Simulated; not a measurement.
# Bi2Te2Se (R-3m): a series of runs

The runs below take Bi2Te2Se through relaxation of cell and atoms, with PBEsol.

Program: an electronic-structure code. These are calculated values, not measurements. Logs are shortened: lines on timing, memory, paths and dates and some standing lists are left out, and cuts for length are marked.

## (1) The crystal as given

Symmetry: R-3m, No. 166, trigonal system. Conventional cell: a = 4.322 Å, b = 4.322 Å, c = 31.757 Å, α = 90.00°, β = 90.00°, γ = 120.00°. Bi (site symmetry 3m) is surrounded by 3 Te at 3.05 Å and 3 Se at 3.11 Å. Te (site symmetry 3m) has 3 Bi at 3.05 Å as nearest neighbours. Se (site symmetry -3m) is surrounded by 6 Bi at 3.11 Å.

The cell is a database's computed one.

## (2) Relaxation of cell and atoms, PBEsol, target pressure 20 GPa, at which the enthalpy is minimised

input.yaml

```yaml
crystal:
  lattice:
    - [2.1609687617, 1.2476358963, 10.5855712543]
    - [-2.1609687617, 1.2476358963, 10.5855712543]
    - [0.0, -2.4952717926, 10.5855712543]
  atoms:
    - { symbol: Bi, position: [0.39172124, 0.39172124, 0.39172124] }
    - { symbol: Bi, position: [0.60827876, 0.60827876, 0.60827876] }
    - { symbol: Te, position: [0.78040487, 0.78040487, 0.78040487] }
    - { symbol: Te, position: [0.21959513, 0.21959513, 0.21959513] }
    - { symbol: Se, position: [0.0, 0.0, 0.0] }
hamiltonian:
  xc: pbesol
  pseudopotentials: { kind: paw }
kpoints:
  mp_grid: { grid: [7, 7, 7] }
scf:
  occupations: { method: fermi_dirac, width: 0.05 }
output:
  forces: true
  stress: true
  eigenvalues: true
  write_density: true
  write_potential: true
  elf: true
  volumetric_format: npy
relax:
  f_tol: 0.01
  max_steps: 40
  cell: { stress_tol: 0.05, p_target: 20.0 }
```

Potentials or basis: built-in PAW.

The run is started by

```sh
$ dft run input.yaml --threads 2 --pin off --max-ram 5632MiB --backend cpu --events-out ev --progress --plain --runs-dir out
```

The program printed:

```text
Warning: RAYON_NUM_THREADS=2 ignored (pool sized by the plan → 2); use --threads N
basis.fft_grid_basis auto: the FFT boxes are laid along the combinations [[1, -1, 0], [0, 1, 0], [0, -1, 1]] of the cell's own vectors, 4.322, 10.876 and 4.322 Å long. The dense box has 30×75×30 points. Along the cell's own vectors, as sized, it would have 75×75×75, 6.25 times as many. Of the 12 symmetry operations that the crystal satisfies within crystal.symmetry.tolerance (time reversal apart; of a slab, those that keep its plane) the dense box along the cell's own vectors carries 12, and the one as laid loses 8 of those. basis.fft_grid_basis: typed keeps the cell's own vectors: state it where this run's energies or levels are differenced outside the engine with another run's, or held beside a run that keeps those vectors. Those combinations have planes normal to reciprocal vector 3, as the cell's own vectors have. Each planar average written beside output.write_density, output.write_potential has a row for each plane of the box: 30. The volumetric files lie along those combinations, not along the cell's own vectors: a cube or XSF file states them, and fields.json those of NumPy files.
Engine: dft, aarch64-unknown-linux-gnu
Pseudopotentials: kind: paw
Pseudopotential: Bi, paw, valence charge 15, recommended cutoff 420 eV (normal), Bi.paw
Pseudopotential: Te, paw, valence charge 16, recommended cutoff 420 eV (normal), Te.paw
Pseudopotential: Se, paw, valence charge 16, recommended cutoff 420 eV (normal), Se.paw
Functional definition: PBEsol
  exchange = pbesol_x
  correlation = pbesol_c
Crystal: 5 atoms, lattice volume = 171.239 Å³
Basis set: ecut = 420 eV, 3335 PW (Γ), FFT grids on a1−a2, a2, −a2+a3, exchange–correlation on 60×150×60 points (8 copies of the dense FFT grid, shifted against one another)
Bands: 47, of which v1, the nominal top of the filled ones, is band 39 counted from 1 (38 counted from 0)
Symmetry: 12 space group operations
Space group: R-3m (ITA 166), of the structure as read, at distance tolerance 5.6e-5 Å
k-points: 44 of 343
Non-local potential: Bi, projectors of the file, l = 0: 2, l = 1: 2, l = 2: 2, l = 3: 2
Non-local potential: Te, projectors of the file, l = 0: 2, l = 1: 2, l = 2: 2, l = 3: 2
Non-local potential: Se, projectors of the file, l = 0: 2, l = 1: 2, l = 2: 3, l = 3: 1
PAW form: soft (Blöchl's): semilocal exchange-correlation on the pseudo side does not see the compensation charge
PAW frozen core: Bi, regenerated for the run's functional, and the local potential with it (the file was generated under x = pbe(κ = 0.804, μ = 0.2195149727645171), c = pbe(β = 0.06672455060314922))
PAW frozen core: Te, regenerated for the run's functional, and the local potential with it (the file was generated under x = pbe(κ = 0.804, μ = 0.2195149727645171), c = pbe(β = 0.06672455060314922))
PAW frozen core: Se, regenerated for the run's functional, and the local potential with it (the file was generated under x = pbe(κ = 0.804, μ = 0.2195149727645171), c = pbe(β = 0.06672455060314922))
PAW one-centre angular grid: Bi, 590 points (default); XC on 64 Gauss nodes
PAW one-centre angular grid: Te, 590 points (default); XC on 64 Gauss nodes
PAW one-centre angular grid: Se, 590 points (default); XC on 64 Gauss nodes
Initial density: superposition of atomic densities (neutral atoms: chi_scale 0, normalization atom), corrected by the library's trained network
Initial wavefunctions: pseudopotential atomic-orbital guess
Functional: x = pbesol(κ = 0.804, μ = 0.12345679012345678), c = pbesol(β = 0.046)
SCF iter   1: F=—  HF=-43712.633789 eV  |F-HF|=—  |Δ(HF+E_count)|=         —  Δρ=2.18e-3  dr2=2.08e-2  ethr=1.77e-3  ⟨swp⟩=8.8  Hψ=8828  notcnv=0  defer=4
preconditioner: auto → Resta (q_TF=auto, 2.393 Å⁻¹)  ε∞=4.1  [insulator: Δε(μ)=0.381 eV  Ē_g=8.588 eV  σ=0.050 eV  W_gap=0.95  n_scr=44 (ndim 8)  ℏωp=15.0 eV  f_vac=0.050  D(μ)=0.01/eV (n_scr^D=0)  ε∞_Penn≈4.1]
SCF iter   2: F=—  HF=-43712.626591 eV  |F-HF|=—  |Δ(HF+E_count)|=   7.20e-3  Δρ=1.03e-3  dr2=2.41e-3  ethr=2.67e-5  ⟨swp⟩=2.0  Hψ=3620  notcnv=0  defer=46
SCF iter   3: F=—  HF=-43712.626424 eV  |F-HF|=—  |Δ(HF+E_count)|=   1.67e-4  Δρ=5.11e-4  dr2=7.13e-4  ethr=3.09e-6  ⟨swp⟩=2.5  Hψ=3032  notcnv=0  defer=46
SCF iter   4: F=—  HF=-43712.626495 eV  |F-HF|=—  |Δ(HF+E_count)|=   7.19e-5  Δρ=1.96e-4  dr2=1.66e-4  ethr=9.14e-7  ⟨swp⟩=3.0  Hψ=3758  notcnv=0  defer=46
SCF iter   5: F=—  HF=-43712.626509 eV  |F-HF|=—  |Δ(HF+E_count)|=   1.33e-5  Δρ=8.46e-5  dr2=1.78e-5  ethr=2.13e-7  ⟨swp⟩=2.3  Hψ=2829  notcnv=0  defer=46
[... 109 lines left out ...]
eigensolver tolerance schedule: the retry pair's looser diagonalisation over-reported the residual by 8323.43 of it (diagonalisation noise at 0.47 of the residual, at the tolerance the schedule requests for it); recorded, not acted on — ethr = c·dr2/N_el stays at c = 1.0e-1
SCF iter   2: F=—  HF=-43710.936530 eV  |F-HF|=—  |Δ(HF+E_count)|=   5.87e-6  Δρ=1.50e-6  dr2=7.26e-9  ethr=1.43e-11  ⟨swp⟩=3.6  Hψ=5321  notcnv=0
SCF iter   3: F=—  HF=-43710.936530 eV  |F-HF|=—  |Δ(HF+E_count)|=  1.38e-10  Δρ=7.72e-7  dr2=2.11e-9  ethr=9.30e-12  ⟨swp⟩=2.0  Hψ=2508  notcnv=0
SCF iter   4: F=—  HF=-43710.936530 eV  |F-HF|=—  |Δ(HF+E_count)|=  1.82e-10  Δρ=5.92e-7  dr2=6.31e-10  ethr=2.70e-12  ⟨swp⟩=2.0  Hψ=2365  notcnv=0
SCF iter   5: F=—  HF=-43710.936530 eV  |F-HF|=—  |Δ(HF+E_count)|=  2.33e-10  Δρ=1.12e-7  dr2=6.23e-11  ethr=1.00e-12  ⟨swp⟩=2.0  Hψ=3563  notcnv=0
SCF iter   6: F=-43710.936530 eV  HF=-43710.936530 eV  |F-HF|=2.18e-11  |Δ(HF+E_count)|=  7.28e-12  Δρ=6.50e-8  dr2=5.94e-12  ethr=1.00e-12  ⟨swp⟩=7.0  Hψ=10250  notcnv=0
SCF 10 converged in 6 iterations: F = -43710.936530 eV  dr2 = 5.94e-12
relax step  10: F+E_penalty+E_count = -43710.93653016 eV  Δ(F+E_penalty+E_count) = +2.178e-5 eV  max|allowed force component| = 4.060e-4 eV/Å  Δτ_max = 0.0000 Å  P = +19.999 GPa  Ω = 122.405 Å³  stress off target by 3.65e-3 GPa  SCF on the basis re-selected at this cell (its energy is not comparable with the rows above)  (6 SCF iters)
basis re-selected at this cell: Δ(F+E_penalty+E_count) = +2.178e-5 eV, ΔP = +0.000 GPa vs the last step (what re-selecting the basis moved, of the pressure what is left beyond the Pulay correction that the steps carried, after the strain that the cell walked since its last selection, with what the two solves' SCF thresholds leave and, on support functions, any second-order correction that the steps lacked; it is no measure of the basis error at this ecutwfc). This SCF's stress stands 3.65e-3 GPa from its target on what of the cell is left free (relax.cell.stress_tol is 5.00e-2 GPa) and its largest allowed force component is 4.06e-4 eV/Å (relax.f_tol is 1.00e-2 eV/Å): within both
SCF converged after 6 iterations
Free energy (F): -43710.936530 eV
Harris-Foulkes:  -43710.936530 eV  (|F-HF|=2.18e-11)
Internal energy: -43710.931496 eV  (E = F + TS)
E sigma→0 (E₀):  -43710.934013 eV
Entropy (-TS):   -0.005034 eV (-1.007 meV/atom)
Fermi energy:    13.964115 eV
--- Per-component energies (eV) ---
  E_band       = -798.696683
  E_kinetic    = 1104.373135
  E_local      = -6822.201244  (includes V_loc(G=0)·N_el)
  E_nonlocal   = -80.994007
  E_hartree    = 3361.901844
  E_xc         = -662.104896
  E_vxc        = -609.493829  (∫ρ·V_xc dr)
  E_paw        = -32054.642946  (= ΣΔE_a)
  E_vpaw       = -1114.182549  (= ΣTr[D̂ρ^β])
  E_aug_tail   = -0.001825  (compensation charges beyond the density's cutoff)
  E_ewald      = -8559.199143
  E_core_change = 1.937585  (= ΣΔE_core)
  E_smearing   = -0.005034  (= −TS)
  E_closure    = -0.000000  (closes the sum)
  Σ components = -43710.936530   (vs F -43710.936530, Δ=0.00e0)
--- Forces (eV/Å), atoms counted from 1 ---
  atom   1  Bi    -0.00000000     0.00000000     0.00022553
  atom   2  Bi     0.00000000    -0.00000000    -0.00022553
  atom   3  Te    -0.00000000     0.00000000    -0.00040597
  atom   4  Te     0.00000000    -0.00000000     0.00040597
  atom   5  Se     0.00000000     0.00000000    -0.00000000
  max |Σ_I F_I| component: 2.89e-19 eV/Å
--- Stress (GPa, compression-positive) ---
       19.996358       0.000000      -0.000000
        0.000000      19.996358       0.000000
       -0.000000       0.000000      20.003653
  P = ⅓ Tr σ = 19.9988 GPa (199.988 kbar)
--- Band table (eV; the first three rows and the last of 44) ---
  k-point 0: bands = ["-34.4242", "-34.4182", "-34.4182", "-34.3887", "-34.3887", "-23.3987", "-23.3987", "-23.3940", "-23.3749", "-23.3562", "-23.3562", "-23.3187", "-23.3187", "-23.3167", "-23.3167", "-9.5272", "-9.5272", "-9.5201", "-9.5201", "-9.5105", "-9.5042", "-9.4862", "-9.4862", "-9.4778", "-9.4778", "-2.2054", "-0.3668", "-0.2701", "4.1887", "4.4825", "10.8408", "11.2318", "11.2318", "11.3841", "12.1284", "12.1284", "13.2689", "13.2689", "14.6696", "14.7426", "14.7426", "14.7602", "16.5848", "16.7810", "16.7810", "18.4392", "18.6351"]
  k-point 1: bands = ["-34.4242", "-34.4182", "-34.4182", "-34.3887", "-34.3886", "-23.3995", "-23.3991", "-23.3901", "-23.3758", "-23.3569", "-23.3549", "-23.3203", "-23.3187", "-23.3161", "-23.3152", "-9.5365", "-9.5271", "-9.5203", "-9.5134", "-9.5047", "-9.4992", "-9.4886", "-9.4832", "-9.4821", "-9.4750", "-1.9659", "-0.2232", "0.0569", "3.9937", "4.6332", "9.3962", "10.0016", "10.7287", "10.7836", "11.9028", "12.3192", "12.7462", "12.8385", "13.1843", "15.3381", "15.9218", "16.2873", "16.2953", "16.4997", "17.3779", "17.6724", "18.8130"]
  k-point 2: bands = ["-34.4240", "-34.4183", "-34.4182", "-34.3887", "-34.3883", "-23.4001", "-23.3985", "-23.3837", "-23.3784", "-23.3587", "-23.3518", "-23.3231", "-23.3185", "-23.3157", "-23.3121", "-9.5607", "-9.5449", "-9.5144", "-9.5076", "-9.5044", "-9.4953", "-9.4837", "-9.4732", "-9.4667", "-9.4625", "-1.2814", "0.2876", "0.8570", "3.3247", "4.5882", "8.1603", "8.5100", "8.8055", "10.0487", "10.9065", "11.0279", "12.2534", "12.7832", "13.2672", "14.7753", "15.2700", "15.6912", "16.4074", "17.5001", "17.5346", "18.4416", "19.1878"]
  k-point 43: bands = ["-34.4242", "-34.4182", "-34.4182", "-34.3887", "-34.3886", "-23.3995", "-23.3991", "-23.3901", "-23.3758", "-23.3569", "-23.3549", "-23.3203", "-23.3187", "-23.3161", "-23.3152", "-9.5365", "-9.5272", "-9.5202", "-9.5134", "-9.5044", "-9.4995", "-9.4886", "-9.4832", "-9.4820", "-9.4750", "-1.8597", "-0.9099", "1.1973", "2.5405", "5.8050", "9.3097", "9.7512", "10.8073", "11.1377", "11.5847", "11.5931", "12.4527", "13.2388", "14.1640", "14.9572", "15.0536", "16.3271", "17.0067", "17.0593", "17.1240", "17.9472", "18.8555"]
--- Relaxed structure (8 steps of the walk, 8 accepted, 2 SCFs on fresh bases) ---
  F+E_penalty+E_count = -43710.93653016 eV   max|allowed force component| = 4.060e-4 eV/Å   (the final SCF, on the basis selected at the relaxed cell)
  cell:  # Å, volume = 122.4053 Å³
    - [1.932700132622858, 1.1158449418326324, 9.459773604592645]
    - [-1.932700132622858, 1.1158449418326324, 9.459773604592645]
    - [-6.280278337551556e-33, -2.2316898836652648, 9.459773604592645]
  atoms:
    - { symbol: Bi, position: [0.39651612838246175, 0.39651612838246175, 0.39651612838246175] }
    - { symbol: Bi, position: [0.6034838716175384, 0.6034838716175384, 0.6034838716175384] }
    - { symbol: Te, position: [0.7952121730054161, 0.7952121730054161, 0.7952121730054161] }
    - { symbol: Te, position: [0.2047878269945839, 0.2047878269945839, 0.2047878269945839] }
    - { symbol: Se, position: [3.9330294438792178e-19, 3.933029443879219e-19, 3.933029443879219e-19] }
```

Run time: 2 min. Hardware: 2 threads of Arm Neoverse V2, shared host; peak memory 0.64 GiB.

Results:

* Free energy: -43710.9365 eV
* Relaxed volume: 24.48 Å³/atom
* Relaxed cell: a = 9.719 Å, b = 9.719 Å, c = 9.719 Å, α = 22.94°, β = 22.94°, γ = 22.94°
* Space group after relaxing (to 0.05 Å): R-3m (No. 166)
* Energy change on relaxing (the enthalpy is what falls): +338.0 meV/atom
* Ionic steps: 10
* Pressure after relaxing: 20.0 GPa
* Band gap on the k mesh: none (metal or under the smearing width)

The path:
```csv
step,energy change (eV),largest force (eV/Å),volume (Å³)
1,0.0000,0.0497,171.24
2,0.3137,1.0477,147.43
3,1.1106,1.0749,130.27
4,1.6413,0.3159,122.91
5,1.7403,0.1904,121.99
6,1.6594,0.0042,122.60
7,1.6754,0.0024,122.47
8,1.6814,0.0017,122.47
9,1.6898,0.0004,122.41
10,1.6899,0.0004,122.41
```

Final structure:
```
Bi Te Se
1.0
     1.93270    1.11584    9.45977
    -1.93270    1.11584    9.45977
     0.00000   -2.23169    9.45977
Bi Te Se
2 2 1
Cartesian
  0.0000 0.0000 11.2529
  0.0000 0.0000 17.1265
  0.0000 0.0000 22.5676
  0.0000 0.0000 5.8117
  0.0000 0.0000 0.0000
```

Caveat: the volume moved by over 15 %; the plane-wave basis is chosen anew once the cell has moved, so the energies of steps on either side of that aren't comparable; spin-orbit coupling is left out, which moves the levels of the heavy elements; the PAW data sets come from PBE, with cores solved anew for the run's functional, which leaves a small shift of forces and pressure.

## (3) Relaxation of cell and atoms, PBEsol, target pressure 30 GPa, at which the enthalpy is minimised

Edit input.yaml of step 2 so:

```diff
@@ -29,2 +29,2 @@
   max_steps: 40
-  cell: { stress_tol: 0.05, p_target: 20.0 }
+  cell: { stress_tol: 0.05, p_target: 30.0 }
```

Potentials or basis: built-in PAW.

The run is started by

```sh
$ dft run input.yaml --threads 2 --pin off --max-ram 5632MiB --backend cpu --events-out ev --progress --plain --runs-dir out
```

The program printed:

```text
Warning: RAYON_NUM_THREADS=2 ignored (pool sized by the plan → 2); use --threads N
basis.fft_grid_basis auto: the FFT boxes are laid along the combinations [[1, -1, 0], [0, 1, 0], [0, -1, 1]] of the cell's own vectors, 4.322, 10.876 and 4.322 Å long. The dense box has 30×75×30 points. Along the cell's own vectors, as sized, it would have 75×75×75, 6.25 times as many. Of the 12 symmetry operations that the crystal satisfies within crystal.symmetry.tolerance (time reversal apart; of a slab, those that keep its plane) the dense box along the cell's own vectors carries 12, and the one as laid loses 8 of those. basis.fft_grid_basis: typed keeps the cell's own vectors: state it where this run's energies or levels are differenced outside the engine with another run's, or held beside a run that keeps those vectors. Those combinations have planes normal to reciprocal vector 3, as the cell's own vectors have. Each planar average written beside output.write_density, output.write_potential has a row for each plane of the box: 30. The volumetric files lie along those combinations, not along the cell's own vectors: a cube or XSF file states them, and fields.json those of NumPy files.
Engine: dft, aarch64-unknown-linux-gnu
Pseudopotentials: kind: paw
Pseudopotential: Bi, paw, valence charge 15, recommended cutoff 420 eV (normal), Bi.paw
[... 256 lines left out ...]
  k-point 2: bands = ["-31.5879", "-31.5573", "-31.5564", "-31.4568", "-31.4540", "-20.8862", "-20.8677", "-20.8627", "-20.8499", "-20.8235", "-20.8089", "-20.8078", "-20.7987", "-20.7828", "-20.7787", "-6.8571", "-6.8554", "-6.7521", "-6.7353", "-6.6931", "-6.6826", "-6.6624", "-6.6567", "-6.6070", "-6.6069", "1.0345", "2.3989", "3.0447", "5.3734", "6.3179", "10.6888", "11.3164", "11.8536", "13.7680", "14.4360", "14.9203", "14.9670", "15.3211", "15.8552", "17.7919", "19.0713", "19.4238", "19.7581", "20.6503", "21.2196", "21.5302", "21.5595"]
  k-point 43: bands = ["-31.5889", "-31.5565", "-31.5562", "-31.4568", "-31.4560", "-20.8796", "-20.8654", "-20.8646", "-20.8558", "-20.8267", "-20.8195", "-20.8051", "-20.7987", "-20.7972", "-20.7930", "-6.8232", "-6.8169", "-6.7757", "-6.7719", "-6.7299", "-6.7281", "-6.6686", "-6.6646", "-6.6410", "-6.6382", "0.0319", "0.9491", "2.9857", "3.1428", "6.6841", "9.5273", "13.9464", "14.6458", "15.4810", "15.8860", "16.2787", "17.0254", "17.1388", "18.8325", "18.8398", "19.8329", "20.7155", "20.9832", "21.9799", "22.1049", "22.4846", "23.0548"]
--- Relaxed structure (14 steps of the walk, 13 accepted, 1 SCFs on fresh bases) ---
  F+E_penalty+E_count = -43708.58246480 eV   max|allowed force component| = 1.484e-3 eV/Å   (the final SCF, on the basis selected at the relaxed cell)
  cell:  # Å, volume = 105.3818 Å³
    - [1.6376037312551392, 0.94547095506609, 11.343767216423565]
    - [-1.6376037312551392, 0.94547095506609, 11.343767216423565]
    - [-3.634214637868705e-33, -1.89094191013218, 11.343767216423565]
  atoms:
    - { symbol: Bi, position: [0.3942479920075685, 0.3942479920075685, 0.3942479920075685] }
    - { symbol: Bi, position: [0.6057520079924317, 0.6057520079924317, 0.6057520079924317] }
    - { symbol: Te, position: [0.7988469055529294, 0.7988469055529294, 0.7988469055529294] }
    - { symbol: Te, position: [0.20115309444707066, 0.20115309444707066, 0.20115309444707066] }
    - { symbol: Se, position: [-3.23655547985894e-19, -3.2365554798589375e-19, -3.2365554798589403e-19] }
```

rho_z.tsv:

```text
# z_ang	rho[e/angstrom^3]
# format = dft-planar-average/11
# lattice	1.637603731	0.945470955	11.343767216
# lattice	-1.637603731	0.945470955	11.343767216
# lattice	-0.000000000	-1.890941910	11.343767216
# sites	5
# site	83	-0.000000000	0.000000000	13.416772341
# site	83	-0.000000000	0.000000000	20.614529309
# site	52	-0.000000000	0.000000000	27.185800014
# site	52	-0.000000000	0.000000000	6.845501635
# site	34	-0.000000000	0.000000000	-0.000000000
0.000000	8.765007e-1
0.479179	8.506353e-1
0.958358	7.970675e-1
1.437536	7.585293e-1
1.916715	7.503948e-1
2.395894	7.558360e-1
[... 16 lines left out ...]
10.541934	7.970675e-1
11.021113	8.506353e-1
```

It took 3.3 min on 2 threads of Arm Neoverse V2, shared host; peak memory 0.64 GiB.

What came out:

```
Free energy                                            : -43708.5825 eV
Relaxed volume                                         : 21.08 Å³/atom
Relaxed cell                                           : a = 11.500 Å, b = 11.500 Å, c = 11.500 Å, α = 16.37°, β = 16.37°, γ = 16.37°
Space group after relaxing (to 0.05 Å)                 : R-3m (No. 166)
Energy change on relaxing (the enthalpy is what falls) : +808.8 meV/atom
Ionic steps                                            : 14
Pressure after relaxing                                : 30.0 GPa
Band gap on the k mesh                                 : none (metal or under the smearing width)
```

Step by step:
| step | energy change (eV) | largest force (eV/Å) | volume (Å³) |
| --- | --- | --- | --- |
| 1 | 0.0000 | 0.0497 | 171.24 |
| 2 | 0.3393 | 1.1578 | 147.41 |
| 3 | 1.5984 | 1.6809 | 127.16 |
| 4 | 2.5483 | 1.0113 | 117.31 |
| 5 | 3.3075 | 0.6712 | 112.39 |
| 6 | 3.0757 | 0.1818 | 112.71 |
| 7 | 3.4000 | 0.4154 | 109.92 |
| 8 | 3.9057 | 0.6338 | 106.53 |
| 9 | 3.9267 | 0.1141 | 106.16 |
| 10 | 4.1684 | 0.0356 | 104.71 |
| 11 | 4.0455 | 0.0226 | 105.35 |
| 12 | 4.0411 | 0.0143 | 105.37 |
| 13 | 4.0388 | 0.0011 | 105.38 |
| 14 | 4.0439 | 0.0015 | 105.38 |

Final structure:
```
CELL_PARAMETERS angstrom
1.63760 0.94547 11.34377
-1.63760 0.94547 11.34377
0.00000 -1.89094 11.34377
ATOMIC_POSITIONS crystal
Bi 0.39425 0.39425 0.39425
Bi 0.60575 0.60575 0.60575
Te 0.79885 0.79885 0.79885
Te 0.20115 0.20115 0.20115
Se 0.00000 0.00000 0.00000
```

Caveat: the volume moved by over 15 %; the plane-wave basis is chosen anew once the cell has moved, so the energies of steps on either side of that aren't comparable; spin-orbit coupling is left out, which moves the levels of the heavy elements; the PAW data sets come from PBE, with cores solved anew for the run's functional, which leaves a small shift of forces and pressure.
